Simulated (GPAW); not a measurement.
# Moving the Hubbard U on Fe d in FePbO3

```
Pb Fe O
1.0
     3.94754    0.00000    0.00000
     0.00000    3.94754    0.00000
     0.00000    0.00000    3.94754
Pb Fe O
1 1 3
Direct
  0.00000 0.00000 0.00000
  0.50000 0.50000 0.50000
  0.00000 0.50000 0.50000
  0.50000 0.00000 0.50000
  0.50000 0.50000 0.00000
```

Measurements of this composition are mostly on another form, of space group No. 63.

Kept alike: task band structure; functional PBEsol; k mesh 6 × 6 × 6; occupations fermi-dirac, width 0.05 eV; collinear spin, ferromagnetic start. Program: GPAW, PAW data sets generated for this functional, cutoff 800 eV. The mesh is that of the run's cell of 5 atoms. No spin-orbit coupling.

```csv
"Hubbard U on Fe d, U (eV)",pressure (GPa),largest site moment (μB)
0,-11.77,3.07
1,?,?
2,-9.30,3.53
3,-8.10,3.71
4,-6.74,3.88
6,-4.41,4.13
```

Pressure is positive in compression; the values hold the error of the finite cutoff, so their zero can differ a little from the energy's minimum. For a metal such a mesh leaves the last digits unconverged. How U acts hangs on the program's projectors. The runs hold the magnetic state that their start led to, which needn't be the lowest. Site moments count inside each atom's sphere or projector.

Question: Fit the rows shown and predict the run at 1 eV.

Answer: A least-squares line through the rows shown is pressure = 1.232 U - 11.76 (largest miss 0.092); at U = 1 it gives -10.53 GPa. A least-squares parabola through the rows shown is largest site moment = -0.01274 U² + 0.2529 U + 3.071 (largest miss 0.005); at U = 1 it gives 3.31 μB. The run gave: pressure -10.23 GPa; largest site moment 3.35 μB.

Wall time of the runs with 5 atoms in the input: PBEsol+U band structure (5 runs), 7.5 to 7.8 min each; PBEsol band structure, 7.9 min. They ran on one thread of Arm Neoverse V1. Each time covers all that its run computed. The hosts were shared, so the times are rough.
